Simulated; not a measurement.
Energies and gaps of 2 cells of BaPbO3

2 cells of BaPbO3 were relaxed with r2SCAN. Computed values for non-magnetic cells; some structures come from databases, others from prototypes and may be hypothetical.

cubic perovskite:
```
Ba Pb O
1.0
     4.29116    0.00000    0.00000
     0.00000    4.29116    0.00000
     0.00000    0.00000    4.29116
Ba Pb O
1 1 3
Direct
  0.00000 0.00000 0.00000
  0.50000 0.50000 0.50000
  0.50000 0.50000 0.00000
  0.50000 0.00000 0.50000
  0.00000 0.50000 0.50000
```

database Imma (10 atoms):
```
Ba Pb O
1.0
    -3.02306    4.26788    3.05892
     3.02306   -4.26788    3.05892
     3.02306    4.26788   -3.05892
Ba Pb O
2 2 6
Cartesian
  3.0231 -2.1339 3.0302
  0.0000 6.4018 0.0287
  0.0000 0.0000 3.0589
  3.0231 0.0000 0.0000
  1.5115 -0.3078 1.5295
  -1.5115 4.5757 1.5295
  1.5115 4.5757 1.5295
  1.5115 3.9601 -1.5295
  0.0000 2.1339 2.6623
  3.0231 2.1339 0.3966
```

Energies are counted from the lowest cell, each relaxed with the functional named (k spacing about 0.3 1/Å); gaps are on the r2SCAN cells (d direct, i indirect).
```
               structure  space group  volume (Å³/atom)  E, r2SCAN (meV/atom)  E, PBE (meV/atom)        gap, PBE (eV)     gap, r2SCAN (eV)
        cubic perovskite        Pm-3m             15.80                    19                 34  none (overlap 0.60)  none (overlap 0.72)
database Imma (10 atoms)         Imma             15.79                     0                  0           0.22 d (Γ)           0.29 d (Γ)
```

Among these cells the lowest with r2SCAN is database Imma (10 atoms), 19 meV an atom below the next, cubic perovskite. Other structures, not computed here, could lie lower. PBE agrees on the lowest cell. The start from another database entry ended in the same structure as one of these cells.

Spin-orbit coupling is left out; in compounds of Pb, Bi, Tl or Hg it can lower a gap by up to about 1 eV, split its edges or invert the bands.

Overlapping bands make a metal at that level, for which these meshes are coarse; small forces, stresses and energy differences are uncertain.

Wall-clock times with 5 to 10 atoms in the input: r2SCAN single point (2 runs), 3 to 14 s each; PBE band structure (3 runs), 2.1 to 30 s each; PBE relaxation (3 runs), 7.1 s to 2.1 min each; r2SCAN relaxation (3 runs), 9.4 s to 3 min each. They ran on 2 to 4 threads of various AMD EPYC, Arm Neoverse and Intel Xeon processors. Launch command of the longest: `dft run input.yaml --threads 4 --pin off --max-ram 6451MiB --backend cpu --events-out ev --progress --plain --runs-dir out`. Each time covers all that its run computed. The hosts were shared, and the program was a development build.
